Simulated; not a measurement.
The system is KBr.

```
Br K
1.0
     0.00000    3.30000    3.30000
     3.30000    0.00000    3.30000
     3.30000    3.30000    0.00000
Br K
1 1
Direct
  0.50000 0.50000 0.50000
  0.00000 0.00000 0.00000
```

| Item | Value |
| --- | --- |
| Program | unnamed code |
| Task | relaxation of cell and atoms |
| Functional | RPBE |
| Dispersion | D3(BJ) |
| Potentials or basis | all-electron LAPW, scalar-relativistic |
| Basis error allowed | 0.001 eV/atom |
| k mesh | 7 × 7 × 7 |
| Occupations | fermi-dirac, width 0.05 eV |
| Spin | no spin polarisation |

At the start: volume 35.94 Å³/atom.

Task: Where does the relaxation end?

Result: Over 6 steps the energy falls by 170.2 meV/atom and the volume is 27.22 Å³/atom (-24.3 %); space group Fm-3m (No. 225, to 0.05 Å).

The path:
```tsv
step	energy change (eV)	largest force (eV/Å)	volume (Å³)
1	0.0000	0.0000	71.87
2	-0.2532	0.0000	62.04
3	-0.3362	0.0000	52.99
4	-0.3400	0.0000	54.83
5	-0.3404	0.0000	54.44
6	-0.3404	0.0000	54.44
```

Final structure:
```yaml
crystal:
  lattice:
    - [0.00000, 3.00812, 3.00812]
    - [3.00812, 0.00000, 3.00812]
    - [3.00812, 3.00812, 0.00000]
  atoms:
    - { symbol: Br, position: [0.50000, 0.50000, 0.50000] }
    - { symbol: K, position: [0.00000, 0.00000, 0.00000] }
```

Caveat: the volume moved by over 15 %; the volume moved by -24 % from the deposited cell, more than functionals usually miss.

The RPBE+D3(BJ) cell relaxation behind this (2 atoms in its input) took 8.6 s of wall time on one thread of Intel Xeon Platinum 8488C (Sapphire Rapids), with a peak memory of 0.3 GiB. Launch command: `dft run input.yaml --threads 1 --pin off --max-ram 3072MiB --backend cpu --events-out ev --progress --plain --runs-dir out`. The host was shared with other jobs. The program was a development build.
